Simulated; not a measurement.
## LiSiNO: Quadrupolar parameters

The cell is a computed structure from the Materials Project (it need not be an observed phase), taken as it stands.

Space group Pca2_1 (No. 29); a = 5.1810, b = 6.3407, c = 4.7424 Å.

```csv
site,Wyckoff,site symmetry,x,y,z
Li,4a,1,0.5969,0.3869,0.9994
Si,4a,1,0.4191,0.1208,0.5109
N,4a,1,0.3913,0.0856,0.1469
O,4a,1,0.0404,0.6552,0.5927
```

One atom of each set is listed.

Level of theory: DFT, PBE, plane waves and PAW, scalar-relativistic, 420 eV cutoff, Γ-centred 5×4×5 k-points, Fermi–Dirac smearing 0.02 eV.

C_Q = eQV_zz/h, which is 24.18 MHz for Q = 1 b and V_zz = 10²¹ V/m²; η = (V_xx − V_yy)/V_zz.

⁶Li: I = 1, Q = -0.8080 mb; ¹⁴N: I = 1, Q = 20.44 mb; O-17: I = 5/2, Q = -25.58 mb. Quadrupole moments are those of Pyykkö's year-2017 table.

```csv
site,atoms,first shell,"V_xx, V_yy, V_zz (10²¹ V/m²)",η,C_Q (MHz)
Li,4,"3 O at 1.90–1.97 Å, 1 N at 2.30 Å; also 1 O at 2.84 Å","-0.048, -0.11, 0.16",0.41,-0.003
Si,4,"1 O at 1.60 Å, 3 N at 1.75–1.76 Å","1.03, 1.57, -2.59",0.21,–
N,4,"3 Si at 1.75–1.76 Å, 1 Li at 2.30 Å","1.76, 1.83, -3.59",0.02,-1.77
O,4,"1 Si at 1.60 Å, 3 Li at 1.90–1.97 Å; also 1 Li at 2.84 Å","-1.79, -2.59, 4.38",0.18,-2.71
```

At Si V_zz points along its shortest bond, to O (within 6°). At O V_zz points along its shortest bond, to Si (within 4°).

Si has no stable isotope with a ground-state quadrupole moment in the table, so no C_Q is given.

At this cell the PBE pressure is 5 GPa, so with PBE the cell would grow if it were relaxed. The entry's cell may itself be off. The largest force is 0.4 eV/Å, so the atoms aren't at the calculated equilibrium and relaxing them would move these values. With these PAW files V_zz is typically within 2 to 3 % of all-electron values, but misses above 10 % occur on Li.

Hardware: 1 thread of Intel Xeon 6975P-C (Granite Rapids) (x86_64; 16 cores open to the job, memory cap 2.5 GiB, no GPU), a shared host with a load of 0.3 a core. Wall time 14 s, CPU time 13 s, peak memory 0.57 GiB.
